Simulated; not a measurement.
HgF2:

```
Hg F
1.0
     0.00000    2.77000    2.77000
     2.77000    0.00000    2.77000
     2.77000    2.77000    0.00000
Hg F
1 2
Direct
  0.00000 0.00000 0.00000
  0.75000 0.75000 0.75000
  0.25000 0.25000 0.25000
```

| Property | Result |
| --- | --- |
| Program | unnamed code |
| Task | single point |
| Functional | PBE |
| Potentials or basis | built-in PAW |
| Cutoff | 420 eV (not typed: the program's choice for these potentials) |
| k mesh | 8 × 8 × 8 |
| Occupations | fermi-dirac, width 0.05 eV |
| Spin | no spin polarisation |

On this cell: pressure 5.5 GPa; largest force zero by symmetry; band gap on the k mesh 0.94 eV, direct.

The same run follows on a disturbed copy (atoms moved at random, drawn with an rms of 0.05 Å):

```xyz
3
Lattice="0.0000 2.7700 2.7700 2.7700 0.0000 2.7700 2.7700 2.7700 0.0000" Properties=species:S:1:pos:R:3 pbc="T T T"
Hg    0.0065   -0.0483   -0.0473
F     4.1433    4.1625    4.1658
F     1.3875    1.3830    1.4226
```

Problem. What changes?

Solution. The energy moves by +6.3 meV/atom; pressure 5.9 GPa; largest force 0.408 eV/Å; band gap on the k mesh 0.92 eV, direct.

Forces in eV/Å, atoms in the order of the input:
```
Hg  -0.061  0.236  0.327
F    0.023 -0.129 -0.100
F    0.039 -0.107 -0.227
```

Stress tensor (GPa, compression positive):
```
 6.01 -0.15 -0.03
-0.15  5.90  0.22
-0.03  0.22  5.81
```

Caveats: spin-orbit coupling is left out, which moves the levels of the heavy elements.

Timing: of two timed runs behind this (PBE single point; inputs of 3 atoms), the shorter took 0.72 s of wall time and the longer 7.7 s, on 2 threads of Arm Neoverse V2. Launch command: `dft run input.yaml --threads 2 --pin off --max-ram 5120MiB --backend cpu --events-out ev --progress --plain --runs-dir out`. The hosts were shared, and the program was a development build.
